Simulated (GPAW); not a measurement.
Runs of GPAW 26.7.0 on SrO. It takes space group Fm-3m (No. 225, cubic). Conventional cell: a = 5.133 Å, b = 5.133 Å, c = 5.133 Å, α = 90.00°, β = 90.00°, γ = 90.00°. Sr (site symmetry m-3m) has 6 O at 2.57 Å as nearest neighbours. Around O (site symmetry m-3m) lie 6 Sr at 2.57 Å. 

```tsv
task	level	potentials or basis	spin	cell	k mesh	cutoff (eV)	maxiter	convergence	optimizer	fmax	max steps	grid spacing	other keys	gap on the mesh (eV)	pressure (GPa)
single point	BLYP+D3M(BJ)	PAW data sets generated in the run's folder for this functional, pw	off	as given	9 × 9 × 9	800	150	-	-	-	-	-	-	3.55	(c)
relaxation of cell and atoms	PBEint	PAW data sets generated in the run's folder for this functional, pw	off	relaxed to 5 GPa	9 × 9 × 9	800	150	density=1e-05 energy=1e-05	LBFGS	0.02 eV/Å	60	-	-	3.33	5.1
single point	LDA	the program's PAW data sets (release 1.2.1) made for this functional, pw	off	as given	7 × 7 × 7	650	80	-	-	-	-	-	-	3.30	-4.5
band structure	BEEF-vdW	GPAW PAW data sets (gpaw-data 1.2.1), pw	SOC, no magnetisation	as given	9 × 9 × 9	800	150	-	-	-	-	-	-	(a)	-
atomic charges	PBE	GPAW PAW data sets (gpaw-data 1.2.1), pw	off	as given	9 × 9 × 9	800	150	-	-	-	-	-	-	(b)	3.8
single point	RPBE	the program's PAW data sets (release 1.2.1) made for this functional, pw	collinear, ferromagnetic start	atoms moved at random, drawn with an rms of 0.02 Å	6 × 6 × 6	800	150	-	-	-	-	-	-	3.48	6.9
electrostatic potential	BP86	PAW data sets generated in the run's folder for this functional, fd	off	volume scaled by 1.08	9 × 9 × 9	-	150	-	-	-	-	0.16 Å	-	3.45	-
```

Alike in all rows: smearing fermi-dirac 0.05 eV.

Task: Estimate the missing entries.

Result: (a) 3.59; (b) 3.42; (c) 1.5.

Caveats: an odd mesh through Γ misses points on the zone boundary, where band edges often lie (some runs); the real-space grid changes only in steps as the cell moves (some runs); the cutoff is short for stress and forces, so pressures can be off by a GPa or more (some runs); spin-orbit coupling was added after a scalar SCF, so levels and gaps hold it while energy, forces, pressure and moments don't (some runs); this program's spin-orbit splittings come out too wide for heavy elements (some runs); the PAW data sets were made with another functional, which shifts forces and pressure a little (some runs); the real-space grid adds noise to forces (some runs).

A k mesh can miss the band edges, and rows without SOC leave out spin-orbit coupling on Sr.

Cost: 7 timed runs behind this (inputs of 2 atoms) took 10 s to 1.8 min of wall time each (median 35 s), on one thread of Arm Neoverse V2 or Intel Xeon Platinum 8375C (Ice Lake). For example: LDA single point, 10 s; BEEF-vdW band structure with spin-orbit coupling, 39 s; PBEint cell relaxation, 42 s; RPBE single point, 1.8 min. The times give a sense of scale, and aren't a controlled comparison. The hosts were shared, so the times are rough.
